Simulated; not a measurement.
Crystal: ZrS3.

```
Zr S
1.0
     5.17848    0.00000    0.00000
     0.00000    3.65162    0.00000
    -1.18822    0.00000    9.12082
Zr S
2 6
Direct
  0.71524 0.25000 0.34821
  0.28476 0.75000 0.65179
  0.47662 0.75000 0.17619
  0.52338 0.25000 0.82381
  0.76214 0.75000 0.55279
  0.23786 0.25000 0.44721
  0.12574 0.25000 0.82409
  0.87426 0.75000 0.17591
```

The cell comes from a database or a generator and needn't be the stable form of this composition.

Base run:

* Program: an electronic-structure code
* Functional: LDA
* Potentials or basis: built-in PAW
* Cutoff: 420 eV
* Density cutoff: 1680 eV
* k mesh: 6 × 8 × 4
* Occupations: fixed
* Spin: no spin polarisation

Its results: band gap on the k mesh 1.01 eV, indirect (least direct gap 1.06 eV); pressure -4.5 GPa; largest force 0.305 eV/Å.

**Question.** The run is repeated on the same cell with these changes: functional from LDA to r2SCAN; cutoff from 420 eV to 500 eV; density cutoff from 1680 eV to 2000 eV; level from lda to r2scan. What comes out?

**Answer.** Band gap on the k mesh 1.50 eV, indirect (least direct gap 1.53 eV); pressure 0.2 GPa; largest force 0.124 eV/Å.

Caveats: the PAW data sets come from PBE, with cores solved anew for the run's functional, which leaves a small shift of forces and pressure.

Not every run made on this cell is shown here.

Wall times with 8 atoms in the input: LDA band structure, 10 s; r2SCAN band structure, 20 s. They ran on 2 threads of AMD EPYC 7R13 (Zen 3). Launch command: `dft run input.yaml --threads 2 --pin off --max-ram 29491MiB --backend cpu --events-out ev --progress --plain --runs-dir out`. Each time covers all that its run computed. The hosts were shared, and the program was a development build.
